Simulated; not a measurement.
LaC2: frozen-core PAW against all-electron methods

```yaml
crystal:
  lattice:
    - [-1.96700, 1.96700, 3.28600]
    - [1.96700, -1.96700, 3.28600]
    - [1.96700, 1.96700, -3.28600]
  atoms:
    - { symbol: La, position: [0.00000, 0.00000, 0.00000] }
    - { symbol: C, position: [0.40300, 0.40300, 0.00000] }
    - { symbol: C, position: [0.59700, 0.59700, 0.00000] }
```

Atom numbers follow the list: La1, C2, C3.

The cell comes from COD entry 4124622, which wasn't checked; take it as a given geometry.

No spin–orbit coupling, which matters for the heavy atoms here.

Levels of theory: DFT, PBEsol, PAW with the program's default frozen-core files, scalar-relativistic; DFT, PBEsol, all-electron LAPW, scalar-relativistic.

For PAW: a Γ-centred 15×15×15 k mesh, Fermi–Dirac smearing of 0.05 eV, cutoff 420 eV, no spin polarisation; the PAW files were made with PBE, and the program remakes their frozen cores for this functional. LAPW targets a basis error of 0.5 meV/atom. The runs share mesh, smearing and spin set-up. Plane-wave (PAW) pressures include the program's estimate of the Pulay term.

Stress and pressure are positive in compression.

Levels count from the Fermi level.

PAW results:

| quantity | PAW |
| --- | --- |
| pressure (GPa) | -1.12 |
| stress xx (GPa) | -2.55 |
| stress zz (GPa) | 1.76 |
| force on C2, z (eV/Å) | -1.302 |
| highest filled level at X (eV) | -2.235 |
| lowest empty level at X (eV) | 2.095 |
| highest filled level at S0 (eV) | -3.037 |
| lowest empty level at S0 (eV) | 1.151 |
| highest filled level at S (eV) | -3.037 |
| lowest empty level at S (eV) | 1.151 |

**Question.** What does all-electron LAPW give for the same quantities?

**Answer.** 
| quantity | LAPW |
| --- | --- |
| pressure (GPa) | -1.10 |
| stress xx (GPa) | -2.52 |
| stress zz (GPa) | 1.73 |
| force on C2, z (eV/Å) | -1.287 |
| highest filled level at X (eV) | -2.236 |
| lowest empty level at X (eV) | 2.107 |
| highest filled level at S0 (eV) | -3.037 |
| lowest empty level at S0 (eV) | 1.157 |
| highest filled level at S (eV) | -3.037 |
| lowest empty level at S (eV) | 1.157 |

Timing: of two timed runs behind this (inputs of 3 atoms), the shorter needed 27 s of wall time and the longer 3.9 min, on one thread of Intel Xeon 6975P-C (Granite Rapids). Launch command: `dft run input.yaml --threads 1 --pin off --max-ram 4096MiB --backend cpu --events-out ev --progress --plain --runs-dir out`. The hosts were shared with other jobs. The program was a development build.
